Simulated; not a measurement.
CoO: energy against total moment

Method: DFT r2SCAN, scalar-relativistic, plane waves, PAW.

```
Co O
1.0
     3.19765    0.00000    0.00000
    -1.59882    2.76924    0.00000
     0.00000    0.00000    5.22871
Co O
2 2
Cartesian
  0.0000 0.0000 0.0182
  0.0000 1.8462 2.6319
  0.0000 0.0000 1.9430
  0.0000 1.8462 4.5571
```

```json
{
  "plane-wave cutoff": "500 eV",
  "Γ-centred k-mesh": "12×12×6",
  "occupation rule": "Gaussian smearing, 0.02 eV"
}
```

The total moment of the cell is held at each value, at fixed atoms.

Site moments are spin moments in atom-centred spheres that scale with the neighbour distance.

```csv
held moment (μB/cell),E above lowest (meV/atom),P (GPa),site moments (μB)
0.00,716.6,-20.2,none over 0.05
1.00,680.4,-19.3,Co +0.49 (×2)
3.00,421.7,-13.3,Co +1.38 (×2)
4.00,281.0,-9.8,"Co +1.76 (×2), O +0.09 (×2)"
6.00,0.0,2.3,"Co +2.43 (×2), O +0.27 (×2)"
7.00,431.3,6.7,"Co +2.61 (×2), O +0.43 (×2)"
```

This wurtzite form isn't the usual stable structure of the compound.

Cost: 6 runs of about 20 core-minutes in all, on Intel Xeon Processor @ 2.50GHz (Skylake/Cascade Lake) (shared hosts).